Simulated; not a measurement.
Theory: DFT PBE, scalar-relativistic, plane waves, PAW. Settings: cutoff 420 eV, Γ-centred meshes no coarser than 0.19 Å⁻¹ for metals and 0.3 Å⁻¹ for insulators (2π included), Gaussian smearing.

Temperature and zero-point effects are left out. The comparison covers the computed candidates alone. The k mesh leaves about 4 meV/atom of noise in metals. No dispersion correction is applied, so the spacing between layers, chains or molecules is poorly fixed, and with it the volume and density (As Cmce). No run is spin-polarised.

28 distinct structures were compared, and only named types are asked about.

Question: Which is lower for As, the black phosphorus or the simple cubic structure, and by how much?

Answer: The black phosphorus structure, by 98 meV/atom. It takes 24.9 Å³/atom against 20.3.

Question: Which is lower for As, the grey arsenic (A7) or the black phosphorus structure, and by how much?

Answer: The grey arsenic (A7) structure, by 16 meV/atom. It takes 22.8 Å³/atom against 24.9.

Question: Which is lower for As, the grey arsenic (A7) or the simple cubic structure, and by how much?

Answer: The grey arsenic (A7) structure, by 113 meV/atom. It takes 22.8 Å³/atom against 20.3.

Run times: 36 of the runs behind this (PBE cell relaxation) needed 2.9 s to 8.9 min of wall time each (median 1.8 min), on 1 to 4 threads (processor not recorded). The program was a development build.
